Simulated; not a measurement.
## KScO₂: ab initio molecular dynamics

The calculation used an electronic-structure code, DFT PBE, scalar-relativistic, plane waves, PAW. The runs took a 420 eV cutoff, a shifted (0.5, 0.5, 0.5 steps) 2×2×2 mesh and Fermi–Dirac smearing (0.22 eV). The mesh is coarse. No spin polarisation.

16 atoms, starting at 1.10 times the perfect crystal's volume (space group R-3m, the cell as given, not relaxed at this level); Langevin thermostat at 2600 K (friction 0.05 fs⁻¹), fixed cell; 78 steps of 1 fs. The run is short and not equilibrated.

First frame:

```
CELL_PARAMETERS angstrom
3.32521 5.75943 0.00000
-3.32521 5.75943 0.00000
0.00000 3.83962 6.30497
ATOMIC_POSITIONS crystal
K 0.00000 0.00000 0.00000
K 0.00000 0.50000 0.00000
K 0.50000 0.00000 0.00000
K 0.50000 0.50000 0.00000
Sc 0.50000 0.50000 0.50000
Sc 0.50000 0.00000 0.50000
Sc 0.00000 0.50000 0.50000
Sc 0.00000 0.00000 0.50000
O 0.22617 0.22617 0.32149
O 0.22617 0.72617 0.32149
O 0.72617 0.22617 0.32149
O 0.72617 0.72617 0.32149
O 0.77383 0.77383 0.67851
O 0.77383 0.27383 0.67851
O 0.27383 0.77383 0.67851
O 0.27383 0.27383 0.67851
```

| Quantity | Value |
| --- | --- |
| Mean temperature over the second half | 2145 K |
| Mean pressure over the second half (kinetic part included) | 1.1 GPa |
| Mean potential energy above the perfect crystal (as given, at volume ratio 1; besides heat the difference comes from the volume, 10 % larger, and the crystal's own pressure of 2.0 GPa; its own run had another smearing, without effect beside its gap) | 251 meV/atom |
| Mean-square drift of K from first to last step (mean shift of all atoms removed) | 0.14 Å² |
| Mean-square drift of O from first to last step (mean shift of all atoms removed) | 0.13 Å² |
| Mean-square drift of Sc from first to last step (mean shift of all atoms removed) | 0.07 Å² |

Pair distribution functions g(r), second half of the run, up to half the cell's height:

| r (Å) | K-K | K-O | O-O | O-Sc |
| --- | --- | --- | --- | --- |
| 1.75 | 0.0 | 0.0 | 0.0 | 0.0 |
| 1.85 | 0.0 | 0.0 | 0.0 | 1.0 |
| 1.95 | 0.0 | 0.0 | 0.0 | 2.0 |
| 2.05 | 0.0 | 0.0 | 0.0 | 5.7 |
| 2.15 | 0.0 | 0.5 | 0.0 | 10.8 |
| 2.25 | 0.0 | 0.2 | 0.0 | 2.2 |
| 2.35 | 0.0 | 0.5 | 0.0 | 2.3 |
| 2.45 | 0.0 | 1.8 | 0.2 | 1.6 |
| 2.55 | 0.0 | 2.6 | 0.7 | 1.7 |
| 2.65 | 2.0 | 1.7 | 0.9 | 1.3 |

Along the run (potential energy from its first value; pressure with the kinetic part):

```tsv
t (fs)	T (K)	ΔE_pot (meV/atom)	P (GPa)
0.0	2438	0.0	-5.3
3.0	2833	4.2	-4.3
6.0	2705	23.8	-3.5
9.0	2062	50.8	-2.8
12.0	1945	75.9	-1.6
15.0	1677	102.0	-0.8
18.0	1372	129.8	0.0
21.0	1336	150.4	0.6
24.0	1799	153.6	1.3
27.0	2790	152.7	2.4
30.0	2069	162.0	2.4
33.0	1653	168.9	2.5
36.0	1503	168.1	2.5
39.0	1567	166.4	2.8
42.0	2226	166.5	3.4
45.0	1790	170.7	2.8
48.0	2269	170.1	2.5
51.0	2289	172.6	1.6
54.0	2793	192.7	1.3
57.0	2237	217.3	0.3
60.0	1871	243.7	-0.2
63.0	1729	263.5	-0.5
66.0	1724	274.6	-0.5
69.0	1920	276.4	-0.4
72.0	2296	269.2	0.2
75.0	2204	270.2	1.0
78.0	2500	275.4	2.1
```

Cost: 1 run of about 9.1 core-minutes (earlier runs that led there not counted), on Arm Neoverse V2 (shared hosts).